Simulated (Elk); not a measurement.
CuAu: levels along high-symmetry lines

```yaml
crystal:
  lattice:
    - [2.85070, 0.00000, 0.00000]
    - [0.00000, 2.85070, 0.00000]
    - [0.00000, 0.00000, 3.58161]
  atoms:
    - { symbol: Cu, position: [0.50000, 0.50000, 0.50000] }
    - { symbol: Au, position: [0.00000, 0.00000, 0.00000] }
```

Atoms are numbered in the order listed.

Structure from Materials Project entry mp-522 (possibly hypothetical), not relaxed further.

Spin–orbit coupling is left out, though it moves levels of the heavy atoms by tenths of an eV or more.

Computed with Elk 11.2.3 with local patches, DFT, PBE, all-electron APW+lo, Dirac cores, scalar-relativistic bands.

The runs use a Γ-centred 12×12×9 k mesh, Fermi–Dirac smearing of 0.0816 eV, R·Kmax = 8 on the mean sphere radius, lmax = 10, no spin polarisation; no run of a second program bears this one out, and levels, gaps and moments can depend on Elk's basis and start.

Points in fractions of the reciprocal vectors of this cell: Γ (0, 0, 0), X (0, 0.5, 0), M (0.5, 0.5, 0), Z (0, 0, 0.5), R (0, 0.5, 0.5), A (0.5, 0.5, 0.5). The path joins them by straight lines in the order Γ–X–M–Γ–Z–R–A–Z–X; legs that retrace an earlier one aren't tabulated. Energies are in eV from the Fermi level.

Problem. Is there a gap?

Solution. none: bands cross the Fermi level, a metal.

Problem. List the levels between -5 and 5 eV at the symmetry points.

Solution. 
Γ: -4.05 (×2), -3.09, -2.67, -2.02, -1.62, -1.40 (×2), 2.74
X: -4.57, -4.06, -3.25, -2.93, -2.92, -2.38, -2.17, -0.92, -0.31
M: -1.73, -1.72, -1.67, -1.62, -1.25 (×2), 0.44 (×2), 4.81
Z: -3.74 (×2), -3.36, -3.12, -2.77, -2.32 (×2), -2.20, -1.96
R: -4.52, -4.17, -3.79, -2.56, -1.88, -1.71, -1.47, -1.43, -1.01, -1.00, 2.69, 4.53
A: -3.44, -3.16 (×2), -3.02, -2.06, -1.73, -1.63

The Elk run behind this (2 atoms in its input) took 3.3 min on one thread of Arm Neoverse N1. The command was `OMP_NUM_THREADS=1 elk`. The host was shared with other jobs.
